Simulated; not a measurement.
# InP: zone-centre modes under pressure

InP, F-43m, a = 5.878 Å. The program: PBEsol, PAW, 420 eV, Γ-centred 10×10×10 mesh on 2 atoms, fixed occupations; no spin polarisation. Cell and atoms are relaxed at each pressure with the symmetry kept; optical modes at Γ by linear response, in cm⁻¹, the highest, without the LO field. The real crystal is known to change phase within this range, so the rows at high pressure are metastable.

| P (GPa) | V (Å³/atom) | ω1 |
| --- | --- | --- |
| 0 | 25.389 | 296.3 |
| 5 | 23.809 | 322.2 |
| 11 | 22.434 | 347.6 |
| 22 | 20.662 | ? |

Task: Get the mode's Grüneisen parameter γ = −d ln ω/d ln V from the other rows and predict the missing frequency.

Result: ln(V/V0) = 0.0000, -0.0643, -0.1237, -0.2060; a line through ln(ω/ω0) of the 3 known rows gives ω1: γ = 1.291 (intercept 0.0003), predicted 386.7, computed 385.3. The miss is 0.4 %, or 2 % of the shift under pressure, so a constant γ serves at that level.

Timing: 4 timed runs behind this (PBEsol phonon) took 35 s to 7.2 min of wall time each, on one thread of AMD EPYC 9R45 (Zen 5) or Arm Neoverse V2. The hosts were shared with other jobs. The program was a development build.
